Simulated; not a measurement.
## SiCl4 — quadrupolar parameters

The cell is a Materials Project structure (computed, not necessarily an observed phase), taken as it stands.

```cif
data_SiCl4
_symmetry_space_group_name_H-M 'P2_1/c'
_symmetry_Int_Tables_number 14
_cell_length_a 9.7912
_cell_length_b 6.4390
_cell_length_c 9.8919
_cell_angle_alpha 90.000
_cell_angle_beta 103.311
_cell_angle_gamma 90.000
loop_
_atom_site_label
_atom_site_type_symbol
_atom_site_symmetry_multiplicity
_atom_site_Wyckoff_symbol
_atom_site_fract_x
_atom_site_fract_y
_atom_site_fract_z
Si Si 4 e 0.7505 0.0713 0.6439
Cl5 Cl 4 e 0.5888 0.9240 0.6983
Cl9 Cl 4 e 0.9191 0.0672 0.8063
Cl13 Cl 4 e 0.7980 0.9251 0.4799
Cl17 Cl 4 e 0.6949 0.3681 0.5921
```

One atom of each set is listed.

All values are calculated (DFT, r2SCAN, plane waves and PAW, scalar-relativistic, 500 eV cutoff, Γ-centred 3×5×3 k-points, Fermi–Dirac smearing 0.02 eV), not measured.

Conventions: |V_zz| ≥ |V_yy| ≥ |V_xx|, η = (V_xx − V_yy)/V_zz, C_Q = eQV_zz/h. ν_Q = 3|C_Q|/[2I(2I − 1)].

³⁵Cl: I = 3/2, Q = -81.12 mb. Q values from Pyykkö, Mol. Phys. 116, 1328 (2018).

```tsv
site	atoms	first shell	C_Q (MHz)	η	ν_Q (MHz)
Cl5	4	1 Si at 2.02 Å	-40.6	0.01	20.3
Cl9	4	1 Si at 2.02 Å	-40.8	0.01	20.4
Cl13	4	1 Si at 2.02 Å	-40.9	0.02	20.4
Cl17	4	1 Si at 2.02 Å	-40.7	0.00	20.4
```

At Cl5, Cl9, Cl13 and Cl17 V_zz points along its bond to Si (within 1°) in each case.

Si has no stable isotope with a ground-state quadrupole moment in the table, so these sites are left out.

The run behind this (20 atoms in its input) took 2.8 min on one thread of Arm Neoverse V1. Launch command: `dft run input.yaml --threads 1 --pin off --max-ram 2560MiB --backend cpu --events-out ev --progress --plain --runs-dir out`. The host was shared, so the time is rough. The program was a development build.
